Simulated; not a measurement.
Runs of the program on NbTe2. The structure is trigonal, space group P-3m1 (No. 164). Conventional cell: a = 3.720 Å, b = 3.720 Å, c = 7.148 Å, α = 90.00°, β = 90.00°, γ = 120.00°. Te (site symmetry 3m) is surrounded by 3 Nb at 2.81 Å. Nb (site symmetry -3m) is surrounded by 6 Te at 2.81 Å. Measurements of this composition are mostly on another form, of space group No. 12.

| level | U | gap on the mesh (eV) | pressure (GPa) | largest force (eV/Å) |
| --- | --- | --- | --- | --- |
| PBEsol | - | none | (b) | 0.13 |
| PBEsol+U | Nb d U = 4 eV | none | -2.5 | 0.11 |
| PBEsol+U | Nb d U = 2 eV | none | -3.1 | 0.12 |
| PBEsol+U | Nb d U = 6 eV | none | -0.9 | (a) |

Alike in all rows: task density of states; potentials or basis all-electron LAPW, scalar-relativistic; no spin polarisation; cell as given; k mesh 8 × 8 × 4; cutoff (eV) 218; smearing fermi-dirac 0.05 eV; basis error allowed 0.002 eV/atom.

Question: Estimate the missing entries.

Answer: (a) 0.07; (b) -3.5.

Caveats: this functional lacks dispersion, which binds the layers, so the pressure and a relaxed spacing across them are unreliable; the density of states is complete only up to the lowest level of the last band computed; U is the effective U less J, on atomic orbitals that reach past the spheres (some runs); U without spin polarisation on a metal has little footing (some runs); the U is typed as a test and isn't derived for this compound (some runs).

A k mesh can miss the band edges, and the runs leave out spin-orbit coupling on Nb, Te.

A gap of «none» marks a metal or a gap under the smearing width.

Cost: 4 timed runs behind this (inputs of 3 atoms) needed 10 to 26 s of wall time each, on 2 threads of Arm Neoverse V2. Launch command: `dft run input.yaml --threads 2 --pin off --max-ram 8192MiB --backend cpu --events-out ev --progress --plain --runs-dir out`. The hosts were shared with other jobs. The program was a development build.
